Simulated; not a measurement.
**Infrared modes and screening in LaGaO₃ (Pm-3m)**

Perturbation theory with PBEsol in a plane-wave code on the PBEsol cell, ground state and force constants on a 6×6×6 mesh. The values are computed, spin-unpolarised, and not measurements.

Space group Pm-3m (No. 221), cubic; conventional cell a = 3.865 Å, 11.54 Å³ an atom. Around La lie 12 O at 2.73 Å; around Ga lie 6 O at 1.93 Å; around O lie 2 Ga at 1.93 Å and 4 La at 2.73 Å.

```cif
data_structure
_symmetry_space_group_name_H-M 'Pm-3m'
_symmetry_Int_Tables_number 221
_cell_length_a 3.8647
_cell_length_b 3.8647
_cell_length_c 3.8647
_cell_angle_alpha 90.000
_cell_angle_beta 90.000
_cell_angle_gamma 90.000
_cell_volume 57.72
loop_
_atom_site_label
_atom_site_type_symbol
_atom_site_symmetry_multiplicity
_atom_site_Wyckoff_symbol
_atom_site_fract_x
_atom_site_fract_y
_atom_site_fract_z
_atom_site_occupancy
La1 La 1 b 0.50000 0.50000 0.50000 1
Ga1 Ga 1 a 0.00000 0.00000 0.00000 1
O1 O 3 d 0.00000 0.50000 0.00000 1
```

Optical modes without the longitudinal term:

| ω (cm⁻¹) | degeneracy | IR intensity, summed over the level ((D/Å)²/amu) |
| --- | --- | --- |
| 66 | 3 | 47.46 |
| 175 | 3 | 0.00 |
| 251 | 3 | 38.96 |
| 655 | 3 | 19.90 |

All optical modes at Γ are real, from 66 to 655 cm⁻¹ without the longitudinal term; this says nothing of other wave vectors. With the long-range field the highest mode reaches 714 cm⁻¹. Of the real levels 3 are infrared active, the strongest at 66 cm⁻¹.

The electronic dielectric tensor ε∞ is 5.27 in all directions. With the ions relaxed, ε⁰ is 146 in all directions. Born charges, averaged over directions: La +4.48, Ga +3.22, O -2.57 e.

For comparison, on the r2SCAN cell the mean ε∞ is 4.78 with r2SCAN (ground state on 6×6×6; least gap 3.89 eV in its run on 6×6×6 and the special points), 5.23 with PBE (ground state on 6×6×6; least gap 3.42 eV in its run on 6×6×6 and the special points).

Spin-orbit coupling is left out.

Run times: 8 timed runs behind this took 1.3 to 40 s of wall time each (median 4.9 s), on 4 threads of Arm Neoverse V1. Of these: PBE band structure (5 atoms), 1.3 s; PBE relaxation (5 atoms), 1.9 s; r2SCAN single point (5 atoms), 2.1 s; PBEsol relaxation (5 atoms), 4 s; r2SCAN relaxation (5 atoms), 5.8 s; PBEsol phonon run, 40 s. Launch command: `dft run input.yaml --threads 4 --pin off --max-ram 5529MiB --backend cpu --events-out ev --progress --plain --runs-dir out`. This isn't a like-for-like benchmark. The hosts were shared with other jobs. The program was a development build.
